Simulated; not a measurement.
# LaRh2, single run

Input:

```yaml
crystal:
  lattice:
    - [0.0, 3.81011191, 3.81011191]
    - [3.81011191, 0.0, 3.81011191]
    - [3.81011191, 3.81011191, 0.0]
  atoms:
    - { symbol: Rh, position: [0.625, 0.625, 0.625] }
    - { symbol: Rh, position: [0.125, 0.625, 0.625] }
    - { symbol: Rh, position: [0.625, 0.625, 0.125] }
    - { symbol: Rh, position: [0.625, 0.125, 0.625] }
    - { symbol: La, position: [0.0, 0.0, 0.0] }
    - { symbol: La, position: [0.25, 0.25, 0.25] }
  symmetry: { tolerance: 0.0003 }
kpoints:
  mp_grid: { grid: [4, 4, 4], shift: [0, 0, 0] }
magnetization:
  spin_polarized: false
scf:
  occupations: { method: fermi_dirac }
  max_iter: 100
hamiltonian:
  pseudopotentials: { kind: paw }
  xc: r2scan
basis:
  ecutwfc: 500
output:
  forces: true
  stress: true
  eigenvalues: true
total_charge: 10
```

Run with:

```bash
dft run input.yaml --threads 1 --pin off --max-ram 2560MiB --backend cpu --events-out ev --progress --plain --runs-dir out
```

Origin of the cell: a database entry, scaled a little.

The smearing width isn't typed, so it takes its default of 0.1 eV.

Output (shortened):

```
SCF iter   1: F=—  HF=-38450.952655 eV  Δρ=5.73e-1  dr2=4.89e2  dr2_τ=1.32e1
SCF iter   2: F=—  HF=-38362.085138 eV  Δρ=9.74e-2  dr2=1.84e1  dr2_τ=7.25e0
SCF iter   3: F=—  HF=-38364.980763 eV  Δρ=5.58e-2  dr2=4.34e0  dr2_τ=2.54e-1  defer=1
SCF iter   4: F=—  HF=-38367.829901 eV  Δρ=2.14e-2  dr2=5.67e-1  dr2_τ=4.36e-2
[… 4 lines left out …]
SCF iter   9: F=—  HF=-38367.870860 eV  Δρ=4.27e-4  dr2=8.78e-5  dr2_τ=4.83e-6
SCF iter  10: F=—  HF=-38367.870854 eV  Δρ=1.33e-4  dr2=5.56e-6  dr2_τ=3.70e-7
SCF iter  11: F=—  HF=-38367.870853 eV  Δρ=3.92e-5  dr2=3.98e-7  dr2_τ=4.40e-8
SCF iter  12: F=-38367.870853 eV  HF=-38367.870853 eV  Δρ=6.14e-6  dr2=1.14e-8  dr2_τ=9.99e-10
SCF 1 converged in 12 iterations: F = -38367.870853 eV  dr2 = 1.14e-8
SCF converged after 12 iterations
Free energy (F): -38367.870853 eV
Harris-Foulkes:  -38367.870853 eV  (|F-HF|=3.08e-9)
Internal energy: -38367.242658 eV  (E = F + TS)
E sigma→0 (E₀):  -38367.556755 eV
Entropy (-TS):   -0.628196 eV (-104.699 meV/atom)
[… 21 lines left out …]
  atom   2  Rh     0.000000    -0.000000    -0.000000
  atom   3  Rh     0.000000    -0.000000     0.000000
  atom   4  Rh     0.000000    -0.000000     0.000000
  atom   5  La     0.000000     0.000000     0.000000
  atom   6  La    -0.000000     0.000000     0.000000
  max |Σ_I F_I| component: 2.89e-18 eV/Å
--- Stress (GPa, compression-positive) ---
       91.603257      -0.000000       0.000000
       -0.000000      91.603257       0.000000
        0.000000       0.000000      91.603257
  P = ⅓ Tr σ = 91.6033 GPa (916.033 kbar)
```

Task: Why shouldn't this run be trusted?

Result: It holds a charge that the system can't hold: `total_charge` typed as 10. Self-consistency was reached. Its numbers aren't properties of the system.

The run took 9.8 s on 1 thread of Arm Neoverse V2, on a shared host, peak memory 0.66 GiB, from the program's own first density.
